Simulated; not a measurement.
## ZnPd: how the axes shrink under pressure

ZnPd, P4/mmm, a = 2.901 Å, c = 3.430 Å. The structure is a Materials Project entry; whether it is the stable form wasn't checked. The program: PBE, PAW, 420 eV, Γ-centred 14×14×12 mesh on 2 atoms, Gaussian smearing 0.10 eV; no spin polarisation. Cell and atoms are relaxed at each pressure, and no other structure is tried, so the rows at high pressure may lie past a change of phase. y = 100 ln(c/c0) with c0 = 3.4295 Å, so nearly a change in per cent. The pressures are the targets, met within 0.07 GPa.

```tsv
P (GPa)	y	100 ln(a/a0)
-1.0	?	?
0.0	0.00	0.00
1.0	-0.27	-0.19
4.0	-0.99	-0.83
12.0	-2.84	-2.14
25.0	-5.14	-3.83
50.0	-9.20	-5.81
90.0	-12.88	-8.46
```

Question: Fit y = c1 P + c2 P² to the other rows, give the linear compressibility along c, and predict the missing y.

Answer: Least squares on the rows shown. y = −0.2354 P + 0.001026 P². The linear compressibility along c is −c1/100 = 2.35 per TPa, against 1.62 along a from the same fit to the last column (its missing entry is 0.20): the crystal is softer along c at low pressure. The runs next to zero pressure give 2.89 and 2.13, so a parabola over the whole range misstates the start. At P = -1.0 the fit asked for gives 0.24. The run gave 0.27, so the fit is 0.03 too low, within the rms miss on the fitted rows (0.08): the form describes this series only roughly.

The mesh isn't the same in all rows (14×14×12, 16×16×14).

Run times: 8 of the runs behind this (inputs of 2 atoms) took 27 to 74 s of wall time each (median 41 s), on one thread (processor not recorded). For example: PBE cell relaxation, 46 s. Launch command of the longest: `dft run input.yaml --threads 1 --pin off --max-ram 1331MiB --backend cpu --events-out ev --progress --plain --runs-dir out`. The program was a development build.
